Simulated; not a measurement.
A relaxation computed with an electronic-structure code, from input to last step.

```yaml
crystal:
  lattice:
    - [3.8668545799, 0.0, 0.0]
    - [0.0, 3.8668545799, 0.0]
    - [0.0, 0.0, 5.6670599335]
  atoms:
    - { symbol: Al, position: [0.5, 0.5, 0.5] }
    - { symbol: Ga, position: [0.0, 0.0, 0.0] }
    - { symbol: P, position: [0.0, 0.5, 0.2509998158] }
    - { symbol: P, position: [0.5, 0.0, 0.7490001842] }
basis:
  ecutwfc: 420
kpoints:
  mp_grid: { grid: [8, 8, 6] }
hamiltonian:
  xc: pbe
scf:
  occupations: { method: gaussian, width: 0.02 }
output:
  forces: true
  stress: true
  eigenvalues: true
relax:
  adjacent_minimum: "off"
  f_tol: 0.008
  max_steps: 40
  cell: { stress_tol: 0.015, fix: [c, angles] }
```

```bash
dft run input.yaml --threads 1 --pin off --max-ram 2560MiB --backend cpu --events-out ev --progress --plain --runs-dir out
```

Method: DFT PBE, scalar-relativistic, plane waves, PAW.

Of 4 frames 3 are shown, positions in Å and forces in eV/Å; the SCF threshold varies from step to step. Steps run on the plane waves of an earlier cell, with a Pulay correction in the pressure. The basis is chosen afresh for the last frame, the zero of the energies, and at times for earlier ones too; energy and pressure step there, also at an unchanged geometry.

```xyz
4
Lattice="3.8669 0.0000 0.0000 0.0000 3.8669 0.0000 0.0000 0.0000 5.6671" Properties=species:S:1:pos:R:3:forces:R:3 pbc="T T T" step=1 free_energy_over_end_meV_per_atom=0.04 pressure_GPa=-1.12
Al    1.9334    1.9334    2.8335    0.0000    0.0000    0.0000
Ga    0.0000    0.0000    0.0000    0.0000    0.0000    0.0000
P     0.0000    1.9334    1.4224    0.0000    0.0000   -0.0087
P     1.9334    0.0000    4.2446    0.0000    0.0000    0.0087
4
Lattice="3.8629 0.0000 0.0000 0.0000 3.8629 0.0000 0.0000 0.0000 5.6671" Properties=species:S:1:pos:R:3:forces:R:3 pbc="T T T" step=2 free_energy_over_end_meV_per_atom=-0.01 pressure_GPa=-0.97
Al    1.9314    1.9314    2.8335    0.0000    0.0000    0.0000
Ga    0.0000    0.0000    0.0000    0.0000    0.0000    0.0000
P     0.0000    1.9314    1.4218    0.0000    0.0000   -0.0025
P     1.9314    0.0000    4.2452    0.0000    0.0000    0.0025
4
Lattice="3.8620 0.0000 0.0000 0.0000 3.8620 0.0000 0.0000 0.0000 5.6671" Properties=species:S:1:pos:R:3:forces:R:3 pbc="T T T" step=4 free_energy_over_end_meV_per_atom=0.00 pressure_GPa=-0.94
Al    1.9310    1.9310    2.8335    0.0000    0.0000    0.0000
Ga    0.0000    0.0000    0.0000    0.0000    0.0000    0.0000
P     0.0000    1.9310    1.4216    0.0000    0.0000    0.0002
P     1.9310    0.0000    4.2455    0.0000    0.0000   -0.0002
```

Time: 43 s on 1 thread of Intel(R) Xeon(R) Platinum 8259CL CPU @ 2.50GHz (Skylake/Cascade Lake), with other jobs on the host, peak memory 0.45 GiB.